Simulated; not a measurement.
The system is ZrBrN.

```
Zr Br N
1.0
     3.61974    0.00000    0.00000
     0.00000    4.11929    0.00000
     0.00000    0.00000    9.02239
Zr Br N
2 2 2
Direct
  0.50000 0.00000 0.90199
  0.00000 0.50000 0.09801
  0.50000 0.50000 0.32986
  0.00000 0.00000 0.67014
  0.50000 0.50000 0.96949
  0.00000 0.00000 0.03051
```

The cell is a database's computed one.

Base run:

| Property | Result |
| --- | --- |
| Program | unnamed code |
| Functional | r2SCAN |
| Potentials or basis | built-in PAW |
| Cutoff | 500 eV |
| Density cutoff | 2000 eV |
| k mesh | 7 × 7 × 3 |
| Occupations | fermi-dirac, width 0.05 eV |
| Spin | no spin polarisation |

Its results: band gap on the k mesh 2.21 eV, direct; pressure -0.1 GPa; largest force 0.043 eV/Å.

Question: After a change of settings the same cell gave: band gap on the k mesh 1.73 eV, direct; pressure -4.5 GPa; largest force 0.363 eV/Å. Which change was it?
A. functional from r2SCAN to LDA; cutoff from 500 eV to 420 eV; density cutoff from 2000 eV to 1680 eV
B. functional from r2SCAN to PBEsol; cutoff from 500 eV to 420 eV; density cutoff from 2000 eV to 1680 eV
C. k mesh from 7 × 7 × 3 to 8 × 6 × 4; occupations from fermi-dirac, width 0.05 eV to fixed; potential files from those of the base run to others of the same set

Answer: A.

r2SCAN gives the wider gap, since meta-GGAs in the generalised Kohn-Sham scheme recover part of the derivative discontinuity.

Caveats: the PAW data sets come from PBE, with cores solved anew for the run's functional, which leaves a small shift of forces and pressure.

Not every run made on this cell is shown here.

Wall-clock times with 6 atoms in the input: r2SCAN band structure (2 runs), 13 to 42 s each; PBEsol band structure, 39 s; LDA band structure, 57 s. They ran on 2 threads of various AMD EPYC and Intel Xeon processors. Launch command of the longest: `dft run input.yaml --threads 2 --pin off --max-ram 5632MiB --backend cpu --events-out ev --progress --plain --runs-dir out`. This isn't a like-for-like benchmark. The hosts were shared, so the times are rough. The program was a development build.
